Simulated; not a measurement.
## Bands of Rb

```
Rb
1.0
    -2.80600    2.80600    2.80600
     2.80600   -2.80600    2.80600
     2.80600    2.80600   -2.80600
Rb
1
Cartesian
  0.0000 0.0000 0.0000
```

The structure is an experimental refinement, used without relaxation.

Computed with an electronic-structure code, DFT, r2SCAN, all-electron LAPW, scalar-relativistic.

Sampling and basis: a Γ-centred 8×8×8 k mesh, Fermi–Dirac smearing of 0.05 eV, basis error target 1 meV/atom, no spin polarisation.

Points in fractions of the reciprocal vectors of this cell: Γ (0, 0, 0), H (0.5, -0.5, 0.5), N (0, 0, 0.5), P (0.25, 0.25, 0.25). The path joins them by straight lines in the order Γ–H–N–Γ–P–H–P–N; legs that retrace an earlier one aren't tabulated. Energies are in eV from the Fermi level.

(1) Metal or insulator at this level of theory?

(2) Tabulate bands 1 to 7, counted from the lowest band of the run, along the path.

Results:

(1) No gap opens: metallic or semimetallic.

(2) 
| k (1/Å) | point | band 1 | band 2 | band 3 | band 4 | band 5 | band 6 | band 7 |
| --- | --- | --- | --- | --- | --- | --- | --- | --- |
| 0.00 | Γ | -30.12 | -13.60 | -13.60 | -13.60 | -2.17 | 4.11 | 4.11 |
| 0.22 |  | -30.12 | -13.61 | -13.60 | -13.60 | -1.91 | 3.83 | 3.83 |
| 0.45 |  | -30.12 | -13.64 | -13.62 | -13.62 | -1.19 | 2.98 | 3.45 |
| 0.67 |  | -30.12 | -13.66 | -13.64 | -13.64 | -0.14 | 2.03 | 3.33 |
| 0.90 |  | -30.12 | -13.67 | -13.66 | -13.66 | 0.88 | 1.45 | 3.45 |
| 1.12 | H | -30.11 | -13.67 | -13.67 | -13.67 | 1.26 | 1.26 | 3.57 |
| 1.28 |  | -30.11 | -13.68 | -13.67 | -13.67 | 1.17 | 1.27 | 3.19 |
| 1.44 |  | -30.12 | -13.68 | -13.66 | -13.65 | 1.00 | 1.16 | 2.89 |
| 1.59 |  | -30.12 | -13.69 | -13.65 | -13.62 | 0.78 | 0.84 | 3.08 |
| 1.75 |  | -30.12 | -13.70 | -13.64 | -13.60 | 0.43 | 0.74 | 2.91 |
| 1.91 | N | -30.12 | -13.70 | -13.63 | -13.60 | 0.31 | 0.71 | 2.84 |
| 2.07 |  | -30.12 | -13.69 | -13.63 | -13.60 | -0.35 | 1.38 | 2.93 |
| 2.23 |  | -30.12 | -13.67 | -13.62 | -13.60 | -1.08 | 2.23 | 3.16 |
| 2.39 |  | -30.12 | -13.63 | -13.61 | -13.60 | -1.66 | 3.10 | 3.52 |
| 2.54 |  | -30.12 | -13.61 | -13.60 | -13.60 | -2.04 | 3.87 | 3.91 |
| 2.70 | Γ | -30.12 | -13.60 | -13.60 | -13.60 | -2.17 | 4.11 | 4.11 |
| 2.90 |  | -30.12 | -13.61 | -13.60 | -13.60 | -1.97 | 3.76 | 3.76 |
| 3.09 |  | -30.12 | -13.65 | -13.60 | -13.60 | -1.42 | 2.95 | 2.95 |
| 3.28 |  | -30.12 | -13.68 | -13.62 | -13.62 | -0.58 | 2.22 | 2.22 |
| 3.48 |  | -30.12 | -13.68 | -13.63 | -13.63 | 0.45 | 1.67 | 1.67 |
| 3.67 | P | -30.12 | -13.65 | -13.65 | -13.65 | 1.32 | 1.32 | 1.32 |
| 3.87 |  | -30.12 | -13.66 | -13.66 | -13.62 | 1.14 | 1.14 | 1.46 |
| 4.06 |  | -30.12 | -13.67 | -13.67 | -13.61 | 1.08 | 1.08 | 1.54 |
| 4.25 |  | -30.12 | -13.67 | -13.67 | -13.63 | 1.13 | 1.13 | 2.03 |
| 4.45 |  | -30.12 | -13.67 | -13.67 | -13.66 | 1.21 | 1.21 | 2.91 |
| 4.64 | H | -30.11 | -13.67 | -13.67 | -13.67 | 1.26 | 1.26 | 3.57 |
| 5.61 | P | -30.12 | -13.65 | -13.65 | -13.65 | 1.32 | 1.32 | 1.32 |
| 5.72 |  | -30.12 | -13.67 | -13.65 | -13.63 | 1.09 | 1.17 | 1.62 |
| 5.84 |  | -30.12 | -13.68 | -13.64 | -13.62 | 0.85 | 0.92 | 1.97 |
| 5.95 |  | -30.12 | -13.69 | -13.64 | -13.61 | 0.57 | 0.80 | 2.35 |
| 6.06 |  | -30.12 | -13.70 | -13.63 | -13.60 | 0.37 | 0.73 | 2.69 |
| 6.17 | N | -30.12 | -13.70 | -13.63 | -13.60 | 0.31 | 0.71 | 2.84 |

Time and hardware: the run behind this took 2.2 s of wall time on one thread of Arm Neoverse V2. Command: `dft run input.yaml --threads 1 --pin off --max-ram 2048MiB --backend cpu --events-out ev --progress --plain --runs-dir out`. The host was shared, so the time is rough. The program was a development build.
